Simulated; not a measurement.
Crystal: CuAu.

```
Au Cu
1.0
     2.81075    0.00000    0.00000
     0.00000    2.81075    0.00000
     0.00000    0.00000    3.68500
Au Cu
1 1
Cartesian
  0.0000 0.0000 0.0000
  1.4054 1.4054 1.8425
```

Base run:

- Program: an electronic-structure code
- Functional: PBE
- Potentials or basis: all-electron LAPW, scalar-relativistic
- Cutoff: 271 eV
- Density cutoff: 1086 eV
- Basis error allowed: 0.001 eV/atom
- k mesh: 9 × 9 × 7
- Occupations: fermi-dirac, width 0.05 eV
- Spin: no spin polarisation

Its results: pressure 4.5 GPa.

Task: After a change of settings the same cell gave: pressure -0.4 GPa. Which change was it?
A. functional from PBE to PBEsol; potentials or basis from all-electron LAPW, scalar-relativistic to all-electron PAW datasets made for the crystal
B. functional from PBE to PBEsol
C. functional from PBE to r2SCAN
D. functional from PBE to PBEsol; potentials or basis from all-electron LAPW, scalar-relativistic to all-electron LAPW, non-relativistic

Result: C.

Not every run made on this cell is shown here.

Time and hardware: 7 timed runs behind this (inputs of 2 atoms) took 21 to 42 s of wall time each (median 33 s), on one thread of Arm Neoverse V1. Among them: PBEsol band structure (4 runs), 21 to 33 s each; r2SCAN band structure, 42 s. This isn't a like-for-like benchmark. The hosts were shared, and the program was a development build.
